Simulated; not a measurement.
Method: DFT PBE, scalar-relativistic, plane waves, PAW. All cells share a 420 eV cutoff and Γ-centred k meshes spaced about 0.3 Å⁻¹ or finer (0.25 for metals, 2π included). Collinear spin where magnetic atoms keep a moment.

Relaxed structures of VF3, with energies over the first row. Coordination counts F atoms around V (those within 1.25 times the shortest such distance or 1.15 times the sum of covalent radii).

| # | form | sites | V (Å³/atom) | coordination | ΔE (meV/atom) | moments |
| --- | --- | --- | --- | --- | --- | --- |
| 1 | AlF3 type, R-3c | V 6b; F 18e | 13.6 | V 6 | 0 | ferromagnetic moments up to 1.5 μB |
| 2 | I4mm | V 2a; F 4b, 2a | 17.1 | V 5 | 210 | ferromagnetic moments up to 1.4 μB |

A further structure, relaxed alike (ferromagnetic moments up to 1.5 μB):

```cif
data_structure
_symmetry_space_group_name_H-M 'P 1'
_symmetry_Int_Tables_number 1
_cell_length_a 5.3954
_cell_length_b 5.3954
_cell_length_c 5.3954
_cell_angle_alpha 146.821
_cell_angle_beta 138.333
_cell_angle_gamma 54.269
_cell_volume 56.77
loop_
_atom_site_label
_atom_site_type_symbol
_atom_site_fract_x
_atom_site_fract_y
_atom_site_fract_z
_atom_site_occupancy
V1 V 0.50000 0.50000 0.00000 1
F1 F 0.37149 0.87148 0.50000 1
F2 F 0.62852 0.12851 0.50000 1
F3 F 0.00000 0.50000 0.50000 1
```

Question: Where does it fall in the ranking, and at what energy?

Answer: It falls between rows 1 and 2, 63 meV/atom above row 1, with space group Immm (No. 71) and 14.2 Å³/atom. Counting F atoms around V, this cell and row 1 both have V 6. V has 6 F at 1.92–1.97 Å; F on a site of symmetry mm2 is surrounded by 2 V at 1.97 Å; around F on a site of symmetry mmm lie 2 V at 1.92 Å.

Weakly bound directions are ill-defined at this level, which has no dispersion term (Immm, I4mm), and this can change margins and order among such cells. In such compounds of V a zero gap at this level may well be an artefact, since no Hubbard U is applied. Another magnetic order may lie lower. With atoms moved at random, row 1 came back. Row 2 and the further cell had no clear such test and can be saddle points. Row 1 has the structure into which a cell as deposited in COD relaxes.

Wall times, where recorded: PBE cell relaxation (5 runs, 4 to 8 atoms), 45 s to 2.7 min each on one thread; PBE phonon run, 6.5 min on 3 threads. They ran on AMD EPYC 9R45 (Zen 5). Launch command of the longest: `dft run input.yaml --threads 3 --pin off --max-ram 7680MiB --backend cpu --events-out ev --progress --plain --runs-dir out`. This isn't a like-for-like benchmark. The hosts were shared, so the times are rough. The program was a development build.
